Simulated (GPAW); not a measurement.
GaAs, 4 atoms in the cell. Symmetry: P6_3mc, No. 186, hexagonal system. The conventional cell has a = 3.994 Å, b = 3.994 Å, c = 6.586 Å, α = 90.00°, β = 90.00°, γ = 120.00°. As (site symmetry 3m) is surrounded by 4 Ga at 2.45 to 2.46 Å. Ga (site symmetry 3m) is surrounded by 4 As at 2.45 to 2.46 Å. Measurements of this composition are mostly on another form, of space group No. 216.

| Item | Value |
| --- | --- |
| Program | GPAW 26.7.0 |
| Task | equation of state |
| Functional | C09-vdW |
| Potentials or basis | GPAW PAW data sets (gpaw-data 1.2.1) |
| Cutoff | 600 eV |
| Basis | pw |
| k mesh | 6 × 6 × 3 |
| Occupations | fermi-dirac, width 0.05 eV |
| Spin | no spin polarisation |
| Maxiter | 150 |
| Eos scales | [0.94, 0.96, 0.98, 1.0, 1.02, 1.04, 1.06] |

Potentials or basis: GPAW PAW data sets (gpaw-data 1.2.1), pw.

The run is started by

```bash
$ OMP_NUM_THREADS=1 python run.py
```

Hardware: 1 thread of AMD EPYC 9R45 96-Core Processor (Zen 5), on a shared host.

Q: Estimate the wall time of this run.

A: Run time: 45 s on 1 thread of AMD EPYC 9R45 96-Core Processor (Zen 5), with other jobs on the host, peak memory 0.48 GiB. Counts: scf iterations 70, plane waves 2868, bands 18, k points 17.
